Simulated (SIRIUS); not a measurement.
NiI2, 3 atoms in the cell. Symmetry: R-3m, No. 166, trigonal system. Conventional cell: a = 3.892 Å, b = 3.892 Å, c = 19.634 Å, α = 90.00°, β = 90.00°, γ = 120.00°. I (site symmetry 3m) is surrounded by 3 Ni at 2.78 Å. Around Ni (site symmetry -3m) lie 6 I at 2.78 Å. 

```yaml
Program: SIRIUS 7.10.0
Task: single point
Functional: PBE
Potentials_or_basis: PseudoDojo 0.4.1 PBE standard (scalar relativistic)
Cutoff: 1333 eV
Density_cutoff: 5334 eV
k_mesh: 8 × 8 × 8
Occupations: fermi-dirac, width 0.05 eV
Spin: collinear spin, ferromagnetic start
Starting_moments: "[0.0, 0.0, 1.0] μB"
Libxc_names: "[\"XC_GGA_X_PBE\", \"XC_GGA_C_PBE\"]"
Energy_tol: 1e-08 Ha
Density_tol: 1e-06
Mixer: anderson
Mixing_beta: 0.5
Max_scf: 100
```

Potentials or basis: PseudoDojo 0.4.1 PBE standard (scalar relativistic).

Launch:

```sh
$ upf_to_json I.upf
$ upf_to_json Ni.upf
$ OMP_NUM_THREADS=4 sirius.scf --input=sirius.json --output=out.json --task=0
```

Hardware: 4 threads of Arm Neoverse V1 (shared host).

Task: Estimate the wall time of this run.

Result: It took 27 min on 4 threads of Arm Neoverse V1 (shared host), peak memory 2.2 GiB. Counts: scf iterations 25, k points 65, plane waves 9483, bands 25.
